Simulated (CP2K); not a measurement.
Runs of CP2K 2026.2 on Al2O3. The typed cell holds 10 atoms: a = 2.884 Å, b = 4.996 Å, c = 9.337 Å, α = 90.00°, β = 90.00°, γ = 90.00°. The cell comes from a database or a generator and needn't be the stable form of this composition.

| level | cutoff of the non-local correlation (Ry) | gap on the mesh (eV) | pressure (GPa) | largest force (eV/Å) |
| --- | --- | --- | --- | --- |
| BEEF-vdW | 300 | 1.96 | 14.3 | 41.71 |
| OLYP | - | (d) | 14.2 | 41.86 |
| M06-L | - | (a) | - | - |
| PBEsol | - | 2.06 | 15.2 | 42.52 |
| vdW-DF-cx | 300 | (b) | 14.8 | (c) |

Alike in all rows: task atomic charges; potentials or basis POTENTIAL_UZH Al GTH-PBE-q3, O GTH-PBE-q6; DZVP-MOLOPT-PBE-GTH basis; no spin polarisation; cell atom 1 moved 0.75 Å; k mesh 7 × 4 × 3; smearing fermi-dirac 0.05 eV.

Question: Fill in the values left out.

Answer: (a) 2.53; (b) 1.97; (c) 42.34; (d) 2.18.

Caveats: the potentials were made for another functional, which shifts forces and pressure; an odd mesh through Γ misses points on the zone boundary, where band edges often lie; the basis of atomic orbitals isn't converged, which shifts pressures, moduli and gaps; the forces don't sum to zero, a sign of grid noise (some runs).

Runs at the PBE level aren't shown here.

Cost: 5 timed runs behind this (inputs of 10 atoms) took 89 s to 3.5 min of wall time each (median 95 s), on one thread of Arm Neoverse V2. Launch command: `OMP_NUM_THREADS=1 cp2k.psmp -i al2o3_charges.inp -o al2o3_charges.out`. The hosts were shared, so the times are rough.
